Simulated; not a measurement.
This script for a G0W0 quasiparticle calculation of KCl, space group Fm-3m with the DFT code, driven from Python holds a mistake.

Script `gw_kcl.py`:
```python
"""One-shot GW for KCl."""

import dft as az

crystal = (
    az.Lattice.fcc(6.29294)
    .space_group(225)
    .atom("K", (0.0, 0.0, 0.0))
    .atom("Cl", (0.5, 0.0, 0.0))
    .primitive()
)

job = (
    crystal.calculation()
    .kpoints(3, 3, 3)
    .basis(550)
    .functional(az.Functional.LDA)
    .scf(nbands=100)
    .occupations("fixed")
    .gw(empty_bands=80, screening_cutoff=120, quasiparticle_bands=("v2", "c2"))
)
events = []
out = job.session().plan().execute(on_event=events.append, runs_dir="gw_run")
gw = next(e["data"] for e in events if e["event"] == "gw_qp")
top = gw["frontier_bands"]["highest_filled_band"]
print(" k band    E_KS   Sigma_x  Sigma_c     Vxc      Z    E_QP (eV)")
for qp in gw["qp"]:
    print(f"{qp['ik']:2d} {qp['band']:4d} {qp['eps_ks_ev']:7.3f} {qp['sigma_x_ev']:9.3f} {qp['sigma_c_at_ks_ev']:8.3f} {qp['vxc_ev']:8.3f} {qp['z']:6.3f} {qp['e_qp_ev']:8.3f}")
for key, label in (("eps_ks_ev", "Kohn-Sham"), ("e_qp_ev", "G0W0")):
    filled = max(qp[key] for qp in gw["qp"] if qp["band"] <= top)
    empty = min(qp[key] for qp in gw["qp"] if qp["band"] > top)
    print(f"{label} gap on the mesh: {empty - filled:.3f} eV")
print("static dielectric eigenvalues (RPA, this mesh):", [round(e, 3) for e in gw["screening"][0]["eps_tensor_eigenvalues"]])
```

```console
$ python gw_kcl.py
Traceback (most recent call last):
  File "gw_kcl.py", line 18, in <module>
    .scf(nbands=100)
     ~~~^^^^^^^^^^^^
TypeError: ScfStep.scf() got an unexpected keyword argument 'nbands'
$ echo $?
1
```

What is wrong, and how is it mended?

The fault: the step has no keyword nbands; its name for that setting is extra_bands, and without it the default holds. The correction:

```diff
--- before
+++ after
@@ -17,3 +17,2 @@
     .functional(az.Functional.LDA)
-    .scf(nbands=100)
     .occupations("fixed")
```

With that change:

Output of `python gw_kcl.py`:
```text
 k band    E_KS   Sigma_x  Sigma_c     Vxc      Z    E_QP (eV)
 0    7   0.593   -20.785    2.299  -16.446  0.804   -1.028
 0    8   0.593   -20.785    2.299  -16.446  0.804   -1.028
 0    9   5.332    -4.295   -2.895   -8.671  0.866    6.606
 0   10   8.663    -4.136   -2.996   -9.539  0.863   10.715
 1    7   0.328   -20.288    2.298  -15.920  0.804   -1.315
 1    8   0.328   -20.288    2.298  -15.920  0.804   -1.315
 1    9   7.228    -4.724   -2.930   -9.242  0.861    8.584
 1   10   8.512    -4.798   -2.991   -9.862  0.856   10.266
 2    7   0.402   -20.539    2.300  -16.157  0.805   -1.251
 2    8   0.402   -20.539    2.300  -16.157  0.805   -1.251
 2    9   7.090    -3.328   -2.843   -8.076  0.868    8.729
 2   10   7.558    -4.931   -3.015   -9.735  0.859    9.080
 3    7   0.066   -19.975    2.284  -15.545  0.806   -1.640
 3    8   0.258   -20.258    2.305  -15.861  0.804   -1.401
 3    9   7.898    -4.240   -2.913   -9.039  0.861    9.507
 3   10   8.910    -4.665   -3.019   -9.665  0.855   10.586
Kohn-Sham gap on the mesh: 4.739 eV
G0W0 gap on the mesh: 7.633 eV
static dielectric eigenvalues (RPA, this mesh): [2.315, 2.315, 2.315]
```

Caveats:
- Absolute energies stand on the zero of these potentials, so only differences at equal settings mean something. A total without «per atom» is that of the cell as typed.
- Energy and stress may still move on a finer k-point mesh.
- The structure is a deposited one; some such entries were measured under pressure or heat, so a shift against it needn't be the functional's error alone.
- Mesh, empty bands and screening cutoff are small, so the quasiparticle gap isn't converged, and it is read on the mesh points alone. Spin-orbit coupling is left out, which matters for heavy elements.
- Wall time of the script: 7.6 s on 1 thread of Arm Neoverse V1 (shared host), peak memory 0.38 GiB.

(Lines on the test bed's own set-up are left out of the output.)
